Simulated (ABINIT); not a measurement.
HgS:

```
CELL_PARAMETERS angstrom
4.14500 0.00000 0.00000
-2.07250 3.58968 0.00000
0.00000 0.00000 9.49600
ATOMIC_POSITIONS crystal
Hg 0.28020 0.28020 0.00000
Hg 0.00000 0.71980 0.33333
Hg 0.71980 0.00000 0.66667
S 0.51110 0.51110 0.50000
S 0.00000 0.48890 0.83333
S 0.48890 0.00000 0.16667
```

Measurements of this composition are mostly on another form, of space group No. 152.

Base run:

| Property | Result |
| --- | --- |
| Program | ABINIT 10.8.3 (patched build) |
| Functional | PBE |
| Potentials or basis | JTH PAW PBE v2.0 |
| Cutoff | 544 eV |
| k mesh | 8 × 8 × 3 |
| Occupations | fermi-dirac, width 0.05 eV |
| Spin | no spin polarisation |

Its results: band gap on the k mesh 1.41 eV, indirect (least direct gap 1.44 eV); pressure 4.5 GPa; largest force 0.426 eV/Å.

Task: The run is repeated on the same cell with these changes: functional from PBE to LDA; potentials or basis from JTH PAW PBE v2.0 to JTH PAW LDA v2.0. What comes out?

Result: Band gap on the k mesh 1.29 eV, indirect (least direct gap 1.31 eV); pressure -1.5 GPa; largest force 0.129 eV/Å.

Caveats: spin-orbit coupling is left out, which moves the levels of the heavy elements; an odd mesh through Γ misses points on the zone boundary, where band edges often lie (some runs).

Wall-clock times with 6 atoms in the input: PBE single point, 1.8 min; LDA band structure, 4.9 min. They ran on one thread of AMD EPYC 9R45 (Zen 5). Launch command: `abinit run.abi > log 2>&1`. This isn't a like-for-like benchmark. The hosts were shared with other jobs.
